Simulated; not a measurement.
The system is WS2.

```
CELL_PARAMETERS angstrom
1.57900 0.91164 6.16333
-1.57900 0.91164 6.16333
0.00000 -1.82327 6.16333
ATOMIC_POSITIONS crystal
W 0.00000 0.00000 0.00000
S 0.58100 0.58100 0.58100
S 0.75030 0.75030 0.75030
```

Measurements of this composition are mostly on another form, of space group No. 194.

| Item | Value |
| --- | --- |
| Program | unnamed code |
| Task | relaxation of cell and atoms |
| Functional | HSE06 |
| Potentials or basis | built-in PAW |
| Cutoff | 420 eV (not typed: the program's choice for these potentials) |
| k mesh | 6 × 6 × 6 |
| Occupations | fermi-dirac, width 0.05 eV |
| Spin | no spin polarisation |

At the start: volume 17.74 Å³/atom.

Problem. How do energy, volume and symmetry change on relaxing?

Solution. It ends after 14 steps and the volume is 20.98 Å³/atom (+18.2 %); space group R3m (No. 160, to 0.05 Å).

Step by step:
```tsv
step	energy change (eV)	largest force (eV/Å)	volume (Å³)
1	0.0000	0.6512	53.23
2	-0.0215	0.6260	56.85
3	-0.0447	0.0627	56.90
4	-0.0487	0.0086	57.99
5	-0.0509	0.0077	59.71
6	-0.0509	0.0001	60.04
7	-0.0509	0.0007	60.23
8	-0.0544	0.0016	60.23
9	-0.0548	0.0127	61.14
10	-0.0549	0.0241	62.34
11	-0.0549	0.0011	62.47
12	-0.0548	0.0057	62.80
13	-0.0548	0.0038	62.94
14	-0.0555	0.0039	62.94
```

Final structure:
```
W S
1.0
     1.57886    0.91156    7.28872
    -1.57886    0.91156    7.28872
     0.00000   -1.82311    7.28872
W S
1 2
Direct
  0.99932 0.99932 0.99932
  0.59473 0.59473 0.59473
  0.73725 0.73725 0.73725
```

Caveat: the volume moved by over 15 %; the plane-wave basis is chosen anew once the cell has moved, so the energies of steps on either side of that aren't comparable; the PAW data sets come from PBE, with cores solved anew for the run's functional, which leaves a small shift of forces and pressure.

Timing: the HSE06 cell relaxation behind this (3 atoms in its input) took 4.4 min on one NVIDIA H100 GPU, with 2 threads of AMD EPYC 7R13 (Zen 3). The host was shared with other jobs. The program was a development build.
